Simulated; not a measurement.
# TiAl (Pm-3m): notebook

Runs on TiAl. Level: PBEsol. Tasks: relaxation of cell and atoms.

Program: an electronic-structure code. These are calculated values, not measurements. Logs are shortened: lines on timing, memory, paths and dates and some standing lists are left out, and cuts for length are marked.

### Step 1. The crystal as given

Symmetry: Pm-3m, No. 221, cubic system. Conventional cell: a = 3.179 Å, b = 3.179 Å, c = 3.179 Å, α = 90.00°, β = 90.00°, γ = 90.00°. Ti (site symmetry m-3m) has 8 Al at 2.75 Å as nearest neighbours. Around Al (site symmetry m-3m) lie 8 Ti at 2.75 Å.

The cell comes from a database or a generator and needn't be the stable form of this composition.

### Step 2. Relaxation of cell and atoms, PBEsol, target pressure 20 GPa, at which the enthalpy is minimised

Contents of input.yaml:

```yaml
crystal:
  lattice:
    - [3.179064, 0.0, 0.0]
    - [0.0, 3.179064, 0.0]
    - [0.0, 0.0, 3.179064]
  atoms:
    - { symbol: Ti, position: [0.0, 0.0, 0.0] }
    - { symbol: Al, position: [0.5, 0.5, 0.5] }
hamiltonian:
  xc: pbesol
  pseudopotentials: { kind: paw }
kpoints:
  mp_grid: { grid: [8, 8, 8] }
scf:
  occupations: { method: fermi_dirac, width: 0.05 }
output:
  forces: true
  stress: true
  eigenvalues: true
  write_density: true
  write_potential: true
  elf: true
  volumetric_format: npy
relax:
  f_tol: 0.01
  max_steps: 40
  cell: { stress_tol: 0.05, p_target: 20.0 }
```

Potentials or basis: built-in PAW.

On the command line:

```bash
> dft run input.yaml --threads 2 --pin off --max-ram 5632MiB --backend cpu --events-out ev --progress --plain --runs-dir out
```

What it wrote:

```text
Warning: RAYON_NUM_THREADS=2 ignored (pool sized by the plan → 2); use --threads N
Engine: dft, x86_64-unknown-linux-gnu
Pseudopotentials: kind: paw
Pseudopotential: Ti, paw, valence charge 12, recommended cutoff 420 eV (normal), Ti.paw
Pseudopotential: Al, paw, valence charge 3, recommended cutoff 420 eV (normal), Al.paw
Functional definition: PBEsol
  exchange = pbesol_x
  correlation = pbesol_c
Crystal: 2 atoms, lattice volume = 32.129 Å³
Basis set: ecut = 420 eV, 619 PW (Γ), exchange–correlation on 48×48×48 points (8 copies of the dense FFT grid, shifted against one another)
Bands: 12, of which v1, the nominal top of the filled ones, is band 8 counted from 1 (7 counted from 0)
Symmetry: 48 space group operations
Space group: Pm-3m (ITA 221), of the structure as read, at distance tolerance 3.2e-5 Å
k-points: 35 of 512
Non-local potential: Ti, projectors of the file, l = 0: 3, l = 1: 2, l = 2: 3, l = 3: 1
Non-local potential: Al, projectors of the file, l = 0: 2, l = 1: 2, l = 2: 1
PAW form: soft (Blöchl's): semilocal exchange-correlation on the pseudo side does not see the compensation charge
PAW frozen core: Ti, regenerated for the run's functional, and the local potential with it (the file was generated under x = pbe(κ = 0.804, μ = 0.2195149727645171), c = pbe(β = 0.06672455060314922))
PAW frozen core: Al, regenerated for the run's functional, and the local potential with it (the file was generated under x = pbe(κ = 0.804, μ = 0.2195149727645171), c = pbe(β = 0.06672455060314922))
PAW one-centre angular grid: Ti, 590 points (default); XC on 64 Gauss nodes
PAW one-centre angular grid: Al, 110 points (default); XC on 64 Gauss nodes
Initial density: superposition of atomic densities (neutral atoms: chi_scale 0, normalization atom), corrected by the library's trained network
Initial wavefunctions: pseudopotential atomic-orbital guess
Functional: x = pbesol(κ = 0.804, μ = 0.12345679012345678), c = pbesol(β = 0.046)
SCF iter   1: F=—  HF=-2998.988910 eV  |F-HF|=—  |Δ(HF+E_count)|=         —  Δρ=4.97e-3  dr2=1.18e-2  ethr=1.77e-3  ⟨swp⟩=5.0  Hψ=2147  notcnv=0
preconditioner: auto → none  [metal: Δε(μ)=0.040 eV  Ē_g=5.305 eV  σ=0.050 eV  W_gap=0.19  n_scr=6 (ndim 8)  ℏωp=17.3 eV  f_vac=0.000  D(μ)=2.95/eV (n_scr^D=32)  sad-step TF]
SCF iter   2: F=—  HF=-2998.987252 eV  |F-HF|=—  |Δ(HF+E_count)|=   1.66e-3  Δρ=3.52e-3  dr2=7.18e-3  ethr=7.88e-5  ⟨swp⟩=1.0  Hψ=700  notcnv=0
SCF iter   3: F=—  HF=-2998.985338 eV  |F-HF|=—  |Δ(HF+E_count)|=   1.91e-3  Δρ=5.23e-4  dr2=3.84e-5  ethr=4.79e-5  ⟨swp⟩=2.1  Hψ=636  notcnv=0
SCF iter   4: F=—  HF=-2998.985338 eV  |F-HF|=—  |Δ(HF+E_count)|=   2.62e-7  Δρ=9.82e-5  dr2=1.83e-6  ethr=2.56e-7  ⟨swp⟩=2.9  Hψ=710  notcnv=0
iter 5 did not close the SCF: its close was put off for the readings that it lacked (scf_convergence_deferred on its scf_iter line)
SCF iter   5: F=-2998.985338 eV  HF=-2998.985338 eV  |F-HF|=1.34e-8  |Δ(HF+E_count)|=   4.75e-7  Δρ=9.32e-6  dr2=2.40e-8  ethr=1.22e-8  ⟨swp⟩=2.8  Hψ=661  notcnv=0
SCF iter   6: F=-2998.985338 eV  HF=-2998.985338 eV  |F-HF|=9.09e-13  |Δ(HF+E_count)|=  3.23e-10  Δρ=5.69e-7  dr2=5.33e-11  ethr=1.60e-10  ⟨swp⟩=4.4  Hψ=1862  notcnv=0
SCF 1 converged in 6 iterations: F = -2998.985338 eV  dr2 = 5.33e-11
[... 51 lines left out ...]
SCF iter   4: F=—  HF=-2998.774294 eV  |F-HF|=—  |Δ(HF+E_count)|=   1.81e-9  Δρ=9.60e-7  dr2=8.67e-11  ethr=1.32e-11  ⟨swp⟩=2.6  Hψ=679  notcnv=0
iter 5 did not close the SCF: its close was put off for the readings that it lacked (scf_convergence_deferred on its scf_iter line)
SCF iter   5: F=-2998.774294 eV  HF=-2998.774294 eV  |F-HF|=1.36e-12  |Δ(HF+E_count)|=  4.55e-11  Δρ=1.90e-8  dr2=6.42e-14  ethr=1.00e-12  ⟨swp⟩=1.3  Hψ=453  notcnv=0
SCF iter   6: F=-2998.774294 eV  HF=-2998.774294 eV  |F-HF|=9.09e-13  |Δ(HF+E_count)|=  4.55e-13  Δρ=3.62e-9  dr2=1.82e-15  ethr=1.00e-12  ⟨swp⟩=2.9  Hψ=1325  notcnv=0
SCF 5 converged in 6 iterations: F = -2998.774294 eV  dr2 = 1.82e-15
relax step   5: F+E_penalty+E_count = -2998.77429421 eV  Δ(F+E_penalty+E_count) = +5.763e-4 eV  max|allowed force component| = 1.561e-31 eV/Å  Δτ_max = 0.0000 Å  P = +19.986 GPa  Ω = 27.609 Å³  stress off target by 1.37e-2 GPa  SCF on the basis re-selected at this cell (its energy is not comparable with the rows above)  (6 SCF iters)
basis re-selected at this cell: Δ(F+E_penalty+E_count) = +5.763e-4 eV, ΔP = -0.014 GPa vs the last step (what re-selecting the basis moved, of the pressure what is left beyond the Pulay correction that the steps carried, after the strain that the cell walked since its last selection, with what the two solves' SCF thresholds leave and, on support functions, any second-order correction that the steps lacked; it is no measure of the basis error at this ecutwfc). This SCF's stress stands 1.37e-2 GPa from its target on what of the cell is left free (relax.cell.stress_tol is 5.00e-2 GPa) and its largest allowed force component is 1.56e-31 eV/Å (relax.f_tol is 1.00e-2 eV/Å): within both
SCF converged after 6 iterations
Free energy (F): -2998.774294 eV
Harris-Foulkes:  -2998.774294 eV  (|F-HF|=9.09e-13)
Internal energy: -2998.756118 eV  (E = F + TS)
E sigma→0 (E₀):  -2998.765206 eV
Entropy (-TS):   -0.018176 eV (-9.088 meV/atom)
Fermi energy:    13.487021 eV
--- Per-component energies (eV) ---
  E_band       = -129.895051
  E_kinetic    = 303.275806
  E_local      = -944.298023  (includes V_loc(G=0)·N_el)
  E_nonlocal   = 21.582131
  E_hartree    = 410.218087
  E_xc         = -139.166200
  E_vxc        = -154.642476  (∫ρ·V_xc dr)
  E_paw        = -1478.863760  (= ΣΔE_a)
  E_vpaw       = -176.248766  (= ΣTr[D̂ρ^β])
  E_aug_tail   = 0.000104  (compensation charges beyond the density's cutoff)
  E_ewald      = -1171.662785
  E_core_change = 0.158523  (= ΣΔE_core)
  E_smearing   = -0.018176  (= −TS)
  E_closure    = -0.000000  (closes the sum)
  Σ components = -2998.774294   (vs F -2998.774294, Δ=0.00e0)
--- Forces (eV/Å), atoms counted from 1 ---
  atom   1  Ti    -0.00000000    -0.00000000     0.00000000
  atom   2  Al     0.00000000    -0.00000000     0.00000000
  max |Σ_I F_I| component: 1.31e-31 eV/Å
--- Stress (GPa, compression-positive) ---
       19.986303      -0.000000       0.000000
       -0.000000      19.986303       0.000000
        0.000000       0.000000      19.986303
  P = ⅓ Tr σ = 19.9863 GPa (199.863 kbar)
--- Band table (eV; the first three rows and the last of 35) ---
  k-point 0: bands = ["-42.8231", "-19.1219", "-19.1219", "-19.1219", "3.5769", "11.6563", "11.6563", "15.6537", "15.6537", "15.6537", "18.7046", "18.7046"]
  k-point 1: bands = ["-42.8187", "-19.1673", "-19.1180", "-19.1180", "3.8607", "11.5432", "11.7900", "15.1968", "15.1968", "15.6915", "17.8143", "19.3457"]
  k-point 2: bands = ["-42.8080", "-19.2756", "-19.1084", "-19.1084", "4.6809", "10.8585", "12.1454", "14.4305", "14.4305", "15.7845", "16.9260", "20.6910"]
  k-point 34: bands = ["-42.7363", "-19.3390", "-19.3390", "-19.3390", "9.8989", "9.8989", "9.8989", "15.0853", "16.8830", "16.8830", "16.8830", "16.9509"]
--- Relaxed structure (4 steps of the walk, 4 accepted, 1 SCFs on fresh bases) ---
  F+E_penalty+E_count = -2998.77429421 eV   max|allowed force component| = 1.561e-31 eV/Å   (the final SCF, on the basis selected at the relaxed cell)
  cell:  # Å, volume = 27.6086 Å³
    - [3.0223741588829007, 1.0111132208032988e-33, 5.296307347064899e-34]
    - [1.0432120532097526e-33, 3.0223741588829007, -8.024708101613482e-36]
    - [5.296307347064899e-34, -8.024708101613482e-36, 3.022374158882901]
  atoms:
    - { symbol: Ti, position: [-3.029083315698012e-35, -2.524236096414955e-36, 8.967888108255579e-51] }
    - { symbol: Al, position: [0.5, 0.5, 0.49999999999999994] }
```

Wall time 1.6 s (2 threads of Intel Xeon 6975P-C (Granite Rapids), shared host); peak memory 0.35 GiB.

What came out:

- Free energy: -2998.7743 eV
- Relaxed volume: 13.80 Å³/atom
- Relaxed cell: a = 3.022 Å, b = 3.022 Å, c = 3.022 Å, α = 90.00°, β = 90.00°, γ = 90.00°
- Space group after relaxing (to 0.05 Å): Pm-3m (No. 221)
- Energy change on relaxing (the enthalpy is what falls): +105.5 meV/atom
- Ionic steps: 5
- Pressure after relaxing: 20.0 GPa
- Band gap on the k mesh: none (metal or under the smearing width)

Step by step:
```tsv
step	energy change (eV)	largest force (eV/Å)	volume (Å³)
1	0.0000	0.0000	32.13
2	0.2047	0.0000	27.66
3	0.2117	0.0000	27.60
4	0.2105	0.0000	27.61
5	0.2110	0.0000	27.61
```

Final structure:
```yaml
crystal:
  lattice:
    - [3.02237, 0.00000, 0.00000]
    - [0.00000, 3.02237, 0.00000]
    - [0.00000, 0.00000, 3.02237]
  atoms:
    - { symbol: Ti, position: [0.00000, 0.00000, 0.00000] }
    - { symbol: Al, position: [0.50000, 0.50000, 0.50000] }
```

Caveat: the plane-wave basis is chosen anew once the cell has moved, so the energies of steps on either side of that aren't comparable; the PAW data sets come from PBE, with cores solved anew for the run's functional, which leaves a small shift of forces and pressure.

### Step 3. Relaxation of cell and atoms, PBEsol, target pressure 30 GPa, at which the enthalpy is minimised

input.yaml: that of step 2 with these lines changed.

```diff
@@ -19,6 +19,2 @@
   eigenvalues: true
-  write_density: true
-  write_potential: true
-  elf: true
-  volumetric_format: npy
 relax:
@@ -26,2 +22,2 @@
   max_steps: 40
-  cell: { stress_tol: 0.05, p_target: 20.0 }
+  cell: { stress_tol: 0.05, p_target: 30.0 }
```

Potentials or basis: built-in PAW.

On the command line:

```bash
> dft run input.yaml --threads 2 --pin off --max-ram 5632MiB --backend cpu --events-out ev --progress --plain --runs-dir out
```

Wall time 1.9 s (2 threads of Intel Xeon 6975P-C (Granite Rapids), shared host); peak memory 0.34 GiB.

It converged, with:

```
Free energy                                            : -2998.5734 eV
Relaxed volume                                         : 13.16 Å³/atom
Relaxed cell                                           : a = 2.974 Å, b = 2.974 Å, c = 2.974 Å, α = 90.00°, β = 90.00°, γ = 90.00°
Space group after relaxing (to 0.05 Å)                 : Pm-3m (No. 221)
Energy change on relaxing (the enthalpy is what falls) : +206.0 meV/atom
Ionic steps                                            : 6
Pressure after relaxing                                : 30.0 GPa
Band gap on the k mesh                                 : none (metal or under the smearing width)
```

Step by step:
| step | energy change (eV) | largest force (eV/Å) | volume (Å³) |
| --- | --- | --- | --- |
| 1 | 0.0000 | 0.0000 | 32.13 |
| 2 | 0.2047 | 0.0000 | 27.66 |
| 3 | 0.4787 | 0.0000 | 25.97 |
| 4 | 0.4075 | 0.0000 | 26.33 |
| 5 | 0.4112 | 0.0000 | 26.31 |
| 6 | 0.4119 | 0.0000 | 26.31 |

Final structure:
```xyz
2
Lattice="2.9743 0.0000 0.0000 0.0000 2.9743 0.0000 0.0000 0.0000 2.9743" Properties=species:S:1:pos:R:3 pbc="T T T"
Ti    0.0000    0.0000    0.0000
Al    1.4871    1.4871    1.4871
```

Levels at points of the mesh, in eV from the Fermi level:
| k point | band 3 | band 4 | band 5 | band 6 | band 7 | band 8 | band 9 | band 10 | band 11 | band 12 |
| --- | --- | --- | --- | --- | --- | --- | --- | --- | --- | --- |
| (0.00, 0.00, 0.00) | -32.50 | -32.50 | -10.11 | -1.98 | -1.98 | 2.29 | 2.29 | 2.29 | 5.51 | 5.51 |
| (0.00, 0.00, -0.50) | -32.47 | -32.47 | -6.20 | -5.74 | -0.80 | 0.19 | 0.19 | 2.58 | 3.97 | 6.69 |
| (0.00, -0.50, -0.50) | -32.80 | -32.44 | -5.61 | -2.05 | -2.05 | -1.73 | 0.79 | 0.79 | 3.59 | 6.13 |
| (-0.50, -0.50, -0.50) | -32.76 | -32.76 | -3.76 | -3.76 | -3.76 | 1.93 | 3.59 | 3.59 | 3.59 | 3.68 |

Caveat: the volume moved by over 15 %; the plane-wave basis is chosen anew once the cell has moved, so the energies of steps on either side of that aren't comparable; the PAW data sets come from PBE, with cores solved anew for the run's functional, which leaves a small shift of forces and pressure.
